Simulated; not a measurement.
Input of a run:

The input input.yaml:

```yaml
crystal:
  lattice:
    - [-1.602103413, 1.602103413, 2.08339225]
    - [1.602103413, -1.602103413, 2.08339225]
    - [1.602103413, 1.602103413, -2.08339225]
  atoms:
    - { symbol: Fe, position: [0.0, 0.0, 0.0] }
    - { symbol: O, position: [0.5, 0.5, 0.0] }
hamiltonian:
  xc: pbesol
  pseudopotentials: { kind: paw }
kpoints:
  mp_grid: { grid: [12, 12, 12] }
scf:
  occupations: { method: fermi_dirac, width: 0.05 }
output:
  forces: true
  stress: true
  eigenvalues: true
```

Potentials or basis: built-in PAW.

Launch:

```bash
$ dft run input.yaml --threads 2 --pin off --max-ram 5632MiB --backend cpu --events-out ev --progress --plain --runs-dir out
```

Problem. What does it give for the pressure?

Solution. -37.1 GPa.

Problem. Predict the band gap on the k mesh.

Solution. None (metal or under the smearing width).

Stress tensor (GPa, compression positive):
```
-35.57   0.00   0.00
  0.00 -35.57   0.00
  0.00   0.00 -40.12
```

Caveat: the pressure on the cell as given is tens of GPa; the pressure holds a Pulay correction of +0.7 GPa for the finite cutoff; the run has no spin polarisation; semilocal functionals often make such compounds metallic where correlation or magnetic order opens a gap, which also shifts bond lengths; the PAW data sets come from PBE, with cores solved anew for the run's functional, which leaves a small shift of forces and pressure. With open d or f shells a metallic result of PBEsol can be an artefact of self-interaction; +U or a hybrid may open a gap.

Cost: the PBEsol single point behind this (2 atoms in its input) took 2.2 s (wall time) on 2 threads of Arm Neoverse V1, with a peak memory of 0.33 GiB. The host was shared, and the program was a development build.
